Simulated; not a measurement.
# TaRu (P4/mmm): reference runs, part 2 of 2

Earlier steps stand in the parts before.

### Step 6. Single point, PBEsol, 15.48 Å³/atom (volume scaled by 0.98)

Contents of input.yaml:

```yaml
crystal:
  lattice:
    - [3.0325094497, 0.0, 0.0]
    - [0.0, 3.0325094497, 0.0]
    - [0.0, 0.0, 3.3662543482]
  atoms:
    - { symbol: Ta, position: [0.5, 0.5, 0.5] }
    - { symbol: Ru, position: [0.0, 0.0, 0.0] }
hamiltonian:
  xc: pbesol
  pseudopotentials: { kind: paw }
kpoints:
  mp_grid: { grid: [9, 9, 8] }
scf:
  occupations: { method: fermi_dirac, width: 0.05 }
output:
  forces: true
  stress: true
  eigenvalues: true
```

Potentials or basis: built-in PAW.

The run is started by

```console
dft run input.yaml --threads 2 --pin off --max-ram 5632MiB --backend cpu --events-out ev --progress --plain --runs-dir out
```

Run time: 1.8 s. Hardware: 2 threads of AMD EPYC 7R43 (Zen 3), shared host; peak memory 0.4 GiB.

Results (log left out):

```
Free energy            : -15623.5901 eV
Pressure               : 0.3 GPa
Band gap on the k mesh : none (metal or under the smearing width)
```

Caveat: the PAW data sets come from PBE, with cores solved anew for the run's functional, which leaves a small shift of forces and pressure.

### Step 7. Single point, PBEsol, 15.79 Å³/atom

Edit input.yaml of step 6 so:

```diff
@@ -2,5 +2,5 @@
   lattice:
-    - [3.0325094497, 0.0, 0.0]
-    - [0.0, 3.0325094497, 0.0]
-    - [0.0, 0.0, 3.3662543482]
+    - [3.053, 0.0, 0.0]
+    - [0.0, 3.053, 0.0]
+    - [0.0, 0.0, 3.389]
   atoms:
```

Potentials or basis: built-in PAW.

The run is started by

```console
dft run input.yaml --threads 2 --pin off --max-ram 5632MiB --backend cpu --events-out ev --progress --plain --runs-dir out
```

Log:

```text
Warning: RAYON_NUM_THREADS=2 ignored (pool sized by the plan → 2); use --threads N
Engine: dft, x86_64-unknown-linux-gnu
Pseudopotentials: kind: paw
Pseudopotential: Ta, paw, valence charge 13, recommended cutoff 420 eV (normal), Ta.paw
Pseudopotential: Ru, paw, valence charge 16, recommended cutoff 420 eV (normal), Ru.paw
Functional definition: PBEsol
  exchange = pbesol_x
  correlation = pbesol_c
Crystal: 2 atoms, lattice volume = 31.588 Å³
Basis set: ecut = 420 eV, 643 PW (Γ), exchange–correlation on 48×48×48 points (8 copies of the dense FFT grid, shifted against one another)
Bands: 19, of which v1, the nominal top of the filled ones, is band 15 counted from 1 (14 counted from 0)
Symmetry: 16 space group operations
Space group: P4/mmm (ITA 123), of the structure as read, at distance tolerance 3.2e-5 Å
k-points: 75 of 648
Non-local potential: Ta, projectors of the file, l = 0: 3, l = 1: 2, l = 2: 2, l = 3: 1
Non-local potential: Ru, projectors of the file, l = 0: 3, l = 1: 2, l = 2: 2, l = 3: 1
PAW form: soft (Blöchl's): semilocal exchange-correlation on the pseudo side does not see the compensation charge
PAW frozen core: Ta, regenerated for the run's functional, and the local potential with it (the file was generated under x = pbe(κ = 0.804, μ = 0.2195149727645171), c = pbe(β = 0.06672455060314922))
PAW frozen core: Ru, regenerated for the run's functional, and the local potential with it (the file was generated under x = pbe(κ = 0.804, μ = 0.2195149727645171), c = pbe(β = 0.06672455060314922))
PAW one-centre angular grid: Ta, 590 points (default); XC on 64 Gauss nodes
PAW one-centre angular grid: Ru, 590 points (default); XC on 64 Gauss nodes
Initial density: superposition of atomic densities (neutral atoms: chi_scale 0, normalization atom), corrected by the library's trained network
Initial wavefunctions: pseudopotential atomic-orbital guess
Functional: x = pbesol(κ = 0.804, μ = 0.12345679012345678), c = pbesol(β = 0.046)
SCF iter   1: F=—  HF=-15623.585430 eV  |F-HF|=—  |Δ(HF+E_count)|=         —  Δρ=1.03e-2  dr2=4.14e-2  ethr=1.77e-3  ⟨swp⟩=5.5  Hψ=6119  notcnv=0
preconditioner: auto → none  [metal: Δε(μ)=0.016 eV  Ē_g=5.567 eV  σ=0.050 eV  W_gap=0.08  n_scr=6 (ndim 8)  ℏωp=23.8 eV  f_vac=0.000  D(μ)=2.62/eV (n_scr^D=28)  sad-step TF]
SCF iter   2: F=—  HF=-15623.582191 eV  |F-HF|=—  |Δ(HF+E_count)|=   3.24e-3  Δρ=5.66e-3  dr2=1.45e-2  ethr=1.43e-4  ⟨swp⟩=1.5  Hψ=2131  notcnv=0
SCF iter   3: F=—  HF=-15623.580405 eV  |F-HF|=—  |Δ(HF+E_count)|=   1.79e-3  Δρ=7.92e-4  dr2=2.23e-4  ethr=4.99e-5  ⟨swp⟩=1.2  Hψ=1446  notcnv=0
SCF iter   4: F=—  HF=-15623.580370 eV  |F-HF|=—  |Δ(HF+E_count)|=   3.42e-5  Δρ=1.29e-4  dr2=2.35e-6  ethr=7.70e-7  ⟨swp⟩=2.1  Hψ=2373  notcnv=0
SCF iter   5: F=—  HF=-15623.580392 eV  |F-HF|=—  |Δ(HF+E_count)|=   2.14e-5  Δρ=1.80e-5  dr2=1.30e-7  ethr=8.12e-9  ⟨swp⟩=2.0  Hψ=2511  notcnv=0
SCF iter   6: F=-15623.580392 eV  HF=-15623.580392 eV  |F-HF|=1.66e-9  |Δ(HF+E_count)|=   4.58e-8  Δρ=4.40e-6  dr2=2.64e-9  ethr=3.45e-10  ⟨swp⟩=4.1  Hψ=5032  notcnv=0
the search or the solves at the SCF's close seem to have found levels that the self-consistency loop had missed (the run counts 1). By its estimate they hold under 1e-12 electrons; where the run keeps them, the occupations were computed again with them
SCF 1 converged in 6 iterations: F = -15623.580392 eV  dr2 = 2.64e-9
SCF converged after 6 iterations
Free energy (F): -15623.580392 eV
Harris-Foulkes:  -15623.580392 eV  (|F-HF|=1.66e-9)
Internal energy: -15623.559249 eV  (E = F + TS)
E sigma→0 (E₀):  -15623.569820 eV
Entropy (-TS):   -0.021143 eV (-10.572 meV/atom)
Fermi energy:    21.318346 eV
--- Per-component energies (eV) ---
  E_band       = -175.112859
  E_kinetic    = 880.053469
  E_local      = -1926.591772  (includes V_loc(G=0)·N_el)
  E_nonlocal   = 361.817041
  E_hartree    = 644.935752
  E_xc         = -406.573330
  E_vxc        = -442.624241  (∫ρ·V_xc dr)
  E_paw        = -11671.953167  (= ΣΔE_a)
  E_vpaw       = -337.638638  (= ΣTr[D̂ρ^β])
  E_aug_tail   = -0.000046  (compensation charges beyond the density's cutoff)
  E_ewald      = -3505.714138
  E_core_change = 0.466942  (= ΣΔE_core)
  E_smearing   = -0.021143  (= −TS)
  E_closure    = -0.000000  (closes the sum)
  Σ components = -15623.580392   (vs F -15623.580392, Δ=0.00e0)
--- Forces (eV/Å), atoms counted from 1 ---
  atom   1  Ta     0.00000000     0.00000000     0.00000000
  atom   2  Ru    -0.00000000    -0.00000000     0.00000000
  max |Σ_I F_I| component: 2.19e-29 eV/Å
--- Stress (GPa, compression-positive) ---
       -5.353265       0.000000       0.000000
        0.000000      -5.353265       0.000000
        0.000000       0.000000      -4.477426
  P = ⅓ Tr σ = -5.0613 GPa (-50.613 kbar)
--- Band table (eV; the first three rows and the last of 75) ---
  k-point 0: bands = ["-51.5863", "-47.0537", "-21.6149", "-21.5602", "-21.5602", "-13.4796", "-13.3430", "-13.3430", "12.5959", "15.4173", "15.6421", "18.9209", "18.9209", "19.7802", "21.7298", "23.0699", "25.6244", "25.7370", "25.7370"]
  k-point 1: bands = ["-51.5856", "-47.0535", "-21.6198", "-21.5585", "-21.5585", "-13.5092", "-13.3447", "-13.3447", "12.8968", "15.6211", "15.7919", "18.9672", "18.9672", "19.8627", "21.3760", "23.0194", "24.9540", "24.9540", "25.4484"]
  k-point 2: bands = ["-51.5838", "-47.0532", "-21.6318", "-21.5545", "-21.5545", "-13.5802", "-13.3489", "-13.3489", "13.7384", "16.1219", "16.2280", "19.1120", "19.1120", "20.0812", "20.4886", "22.6903", "23.6133", "23.6133", "25.0122"]
  k-point 74: bands = ["-51.5581", "-47.0094", "-21.6910", "-21.6896", "-21.6239", "-13.7410", "-13.7380", "-13.5860", "17.4273", "17.6029", "17.8594", "18.3208", "18.6313", "18.6619", "20.9021", "21.6670", "24.9805", "26.0631", "29.0844"]
```

Wall time 2.2 s (2 threads of AMD EPYC 7R43 (Zen 3), shared host); peak memory 0.4 GiB.

What came out:

| Property | Result |
| --- | --- |
| Free energy | -15623.5804 eV |
| Pressure | -5.1 GPa |
| Band gap on the k mesh | none (metal or under the smearing width) |

Caveat: the PAW data sets come from PBE, with cores solved anew for the run's functional, which leaves a small shift of forces and pressure.

### Step 8. Single point, PBEsol, 16.11 Å³/atom (volume scaled by 1.02)

Edit input.yaml of step 7 so:

```diff
@@ -2,5 +2,5 @@
   lattice:
-    - [3.053, 0.0, 0.0]
-    - [0.0, 3.053, 0.0]
-    - [0.0, 0.0, 3.389]
+    - [3.0732191323, 0.0, 0.0]
+    - [0.0, 3.0732191323, 0.0]
+    - [0.0, 0.0, 3.4114443627]
   atoms:
@@ -19 +19,5 @@
   eigenvalues: true
+  write_density: true
+  write_potential: true
+  elf: true
+  volumetric_format: npy
```

The run is started by

```console
dft run input.yaml --threads 2 --pin off --max-ram 5632MiB --backend cpu --events-out ev --progress --plain --runs-dir out
```

Wall time 2 s (2 threads of AMD EPYC 7R43 (Zen 3), shared host); peak memory 0.39 GiB.

Results (log left out):

```
Free energy            : -15623.5509 eV
Pressure               : -9.8 GPa
Band gap on the k mesh : none (metal or under the smearing width)
```

Caveat: the PAW data sets come from PBE, with cores solved anew for the run's functional, which leaves a small shift of forces and pressure.

### Step 9. Single point, PBEsol, 16.43 Å³/atom (volume scaled by 1.04)

Contents of input.yaml:

```yaml
crystal:
  lattice:
    - [3.0931756599, 0.0, 0.0]
    - [0.0, 3.0931756599, 0.0]
    - [0.0, 0.0, 3.4335972195]
  atoms:
    - { symbol: Ta, position: [0.5, 0.5, 0.5] }
    - { symbol: Ru, position: [0.0, 0.0, 0.0] }
hamiltonian:
  xc: pbesol
  pseudopotentials: { kind: paw }
kpoints:
  mp_grid: { grid: [9, 9, 8] }
scf:
  occupations: { method: fermi_dirac, width: 0.05 }
output:
  forces: true
  stress: true
  eigenvalues: true
```

Potentials or basis: built-in PAW.

The run is started by

```console
dft run input.yaml --threads 2 --pin off --max-ram 5632MiB --backend cpu --events-out ev --progress --plain --runs-dir out
```

Wall time 1.7 s (2 threads of AMD EPYC 7R43 (Zen 3), shared host); peak memory 0.41 GiB.

Results (log left out):

| Item | Value |
| --- | --- |
| Free energy | -15623.5035 eV |
| Pressure | -14.1 GPa |
| Band gap on the k mesh | none (metal or under the smearing width) |

Caveat: the PAW data sets come from PBE, with cores solved anew for the run's functional, which leaves a small shift of forces and pressure.

### Step 10. Single point, PBEsol, 16.74 Å³/atom (volume scaled by 1.06)

Edit input.yaml of step 9 so:

```diff
@@ -2,5 +2,5 @@
   lattice:
-    - [3.0931756599, 0.0, 0.0]
-    - [0.0, 3.0931756599, 0.0]
-    - [0.0, 0.0, 3.4335972195]
+    - [3.1128779469, 0.0, 0.0]
+    - [0.0, 3.1128779469, 0.0]
+    - [0.0, 0.0, 3.4554678552]
   atoms:
```

The run is started by

```console
dft run input.yaml --threads 2 --pin off --max-ram 5632MiB --backend cpu --events-out ev --progress --plain --runs-dir out
```

Wall time 1.5 s (2 threads of AMD EPYC 7R43 (Zen 3), shared host); peak memory 0.39 GiB.

Results (log left out):

- Free energy: -15623.4401 eV
- Pressure: -18.0 GPa
- Band gap on the k mesh: none (metal or under the smearing width)

Caveat: the PAW data sets come from PBE, with cores solved anew for the run's functional, which leaves a small shift of forces and pressure.

### Step 11. Equation of state, PBEsol

Potentials or basis: built-in PAW.

No new run: the results of the series are fitted here.

Results:

```yaml
Equilibrium_volume: 15.49 Å³/atom
Bulk_modulus_at_fixed_shape_and_positions: 274 GPa
Pressure_derivative_of_the_bulk_modulus: 4.3
```

Energy against volume, from the lowest point:
| volume (Å³/atom) | energy (meV/atom) |
| --- | --- |
| 14.846 | 24.79 |
| 15.162 | 6.23 |
| 15.478 | 0.00 |
| 15.794 | 4.83 |
| 16.110 | 19.60 |
| 16.426 | 43.29 |
| 16.742 | 74.98 |

Caveat: the cell was scaled at fixed shape and fractional positions, which overstates the stiffness of a crystal with free parameters, most of all of layers and chains. The run has no spin-orbit coupling, so splittings on Ta are missing.

### Step 12. The runs side by side

| task | cell | gap on the mesh (eV) | pressure (GPa) |
| --- | --- | --- | --- |
| single point | as given | none | -5.1 |
| single point | atoms moved at random, drawn with an rms of 0.05 Å | none | -4.8 |
| equation of state | as given | - | - |

Alike in all rows: level PBEsol; potentials or basis built-in PAW; no spin polarisation; k mesh 9 × 9 × 8; cutoff (eV) 420; smearing fermi-dirac 0.05 eV.

Caveats: the PAW data sets come from PBE, with cores solved anew for the run's functional, which leaves a small shift of forces and pressure (some runs); the cell was scaled at fixed shape and fractional positions, which overstates the stiffness of a crystal with free parameters, most of all of layers and chains (some runs).

Absolute energies hang on the potentials; compare differences alone.
